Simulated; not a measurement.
## Run, ScCuO₂

input.yaml

```yaml
crystal:
  lattice:
    - [3.25912982, 0.0, 0.0]
    - [-1.62956491, 2.82249226, 0.0]
    - [0.0, 0.0, 11.52484853]
  atoms:
    - { symbol: Cu, position: [0.3333, 0.6667, 0.25] }
    - { symbol: Cu, position: [0.6666, 0.3333, 0.75] }
    - { symbol: Sc, position: [0.0, 0.0, 0.0] }
    - { symbol: Sc, position: [0.0, 0.0, 0.5] }
    - { symbol: O, position: [0.3333, 0.6667, 0.08969] }
    - { symbol: O, position: [0.6666, 0.3333, 0.58969] }
    - { symbol: O, position: [0.3333, 0.6667, 0.41031] }
    - { symbol: O, position: [0.6667, 0.3334, 0.91031] }
kpoints:
  mp_grid: { grid: [8, 8, 2], shift: [0, 0, 0] }
  band_path:
    path:
      - [0.0, 0.0, 0.0]
      - [0.4999998, 2.7e-07, 0.0]
      - [0.3333332, 0.33333374, 0.0]
      - [0.0, 0.0, 0.0]
      - [0.0, 0.0, 0.5]
      - [0.4999998, 2.7e-07, 0.5]
      - [0.3333332, 0.33333374, 0.5]
      - [0.0, 0.0, 0.5]
      - [0.4999998, 2.7e-07, 0.5]
      - [0.4999998, 2.7e-07, 0.0]
      - [0.3333332, 0.33333374, 0.5]
    npoints: 6
magnetization:
  spin_polarized: true
scf:
  occupations: { method: fermi_dirac }
  lower_state_search: "off"
  max_iter: 200
hamiltonian:
  pseudopotentials: { kind: paw }
  xc: r2scan
basis:
  ecutwfc: 500
  fft_grid_basis: typed
output:
  forces: true
  stress: true
  eigenvalues: true
  bader: true
  populations: true
  elf: true
  write_potential: true
  volumetric_format: npy
  dos:
    e_range: [-12, 8]
    de: 0.05
    projected: { site_lists: { Cu: [Cu], O: [O], Sc: [Sc] } }
checkpoint:
  read: saved_state
```

The saved state is an earlier solution for the same cell, perhaps on another mesh. The state carries no moments; the state need not be the lowest.

Excerpt of what it printed:

```
Magnetization: 0.0000 μB (42.0000 up, 42.0000 down)
Absolute magnetization: 0.0000 μB (∫|ρ↑−ρ↓|)
Spin contamination: 0.0000 ħ² per cell (⟨S²⟩ above its minimum at these occupations)
Per-site moments (μB) at R_I (Å): [(0.0, 0.7621), (0.0, 0.7621), (0.0, 0.8855), (0.0, 0.8855), (0.0, 0.7621), (0.0, 0.7621), (0.0, 0.7621), (0.0, 0.7621)]
Free energy (F): -19828.2772 eV
Harris-Foulkes:  -19828.2772 eV  (|F-HF|=1.06e-9)
Internal energy: -19828.2772 eV  (E = F + TS)
E sigma→0 (E₀):  -19828.2772 eV
Entropy (-TS):    0.0000 eV (-0.000 meV/atom)
Fermi energy:    10.1700 eV
--- Per-component energies (eV) ---
  E_band       = -1389.9610
  E_kinetic    = 1826.5265
  E_local      = -13402.8409  (includes V_loc(G=0)·N_el)
  E_nonlocal   = 1146.3190
  E_hartree    = 5658.1020
  E_xc         = -661.8911
  E_vxc        = -955.2152  (∫ρ·V_xc dr)
  E_paw        = -5930.3697  (= ΣΔE_a)
  E_vpaw       = -1384.4869  (= ΣTr[D̂ρ^β])
  E_aug_tail   = 0.0044  (compensation charges beyond the density's cutoff)
  E_vtau       = 63.5024  (kinetic-family band-sum trace: ∫τ·v_τ [+ j·A + Jᵃ·Aᵃ] dr)
  E_ewald      = -8462.9204
  E_core_change = -1.2070  (= ΣΔE_core)
  E_smearing   =  0.0000  (= −TS)
--- Forces (eV/Å), atoms counted from 1 ---
  atom   1  Cu     0.0000     0.0000     0.0000
  atom   2  Cu     0.0002     0.0005     0.0000
  atom   3  Sc    -0.0005     0.0008     0.0000
  atom   4  Sc    -0.0009     0.0000     0.0000
  atom   5  O      0.0008     0.0000    -0.0662
  atom   6  O      0.0004     0.0006    -0.0662
  atom   7  O      0.0005    -0.0007     0.0662
  atom   8  O     -0.0005    -0.0010     0.0662
--- Stress (GPa, compression-positive) ---
       -5.1723      -0.0004       0.0018
       -0.0004      -5.1727       0.0031
        0.0018       0.0031      -7.8610
  P = ⅓ Tr σ = -6.0687 GPa (-60.687 kbar)
--- Löwdin populations: 8 sites ---
  site symbol       q [e]    m [muB]
     0     Cu     18.3894     0.0000
     1     Cu     18.3894     0.0000
     2     Sc      9.7597     0.0000
     3     Sc      9.7597     0.0000
     4      O      6.8548     0.0000
     5      O      6.8548     0.0000
     6      O      6.8548     0.0000
     7      O      6.8548     0.0000
  spilling = 0.0034 (of n_electrons = 84.0000)
```

Absolute energies hang on the potentials; compare differences alone.

Origin: a database entry at a rescaled volume. Caveats: the input typed no starting moments.

The run behind this (8 atoms in its input) took 4 min of wall time on one thread (processor not recorded). The program was a development build.
